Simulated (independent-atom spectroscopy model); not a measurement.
**Rb₂PbCl₆: microprobe k-ratios**

Material: Rb₂PbCl₆, density 3.701 g/cm³ (from a cell in the Crystallography Open Database). k-ratios are calculated against notional pure-element standards by Monte Carlo with 8000 tracks; absorption is included, secondary fluorescence is not, and H to Be give no line.

Beam 10 keV at normal incidence, take-off angle 40°.

```tsv
line	mass share (%)	k-ratio	k / mass fraction	escaping fraction	mean depth (nm)
Rb Lα	28.9	0.277	0.96	0.86	240
Pb Mα	35.1	0.276	0.79	0.86	230
Cl Kα	36.0	0.368	1.02	0.83	220
```

Run: 0.46 s of CPU time on 1 thread of Intel(R) Xeon(R) Processor @ 2.60GHz (shared host), peak memory 0.87 GiB. The time includes the standards where they had not yet been cached.
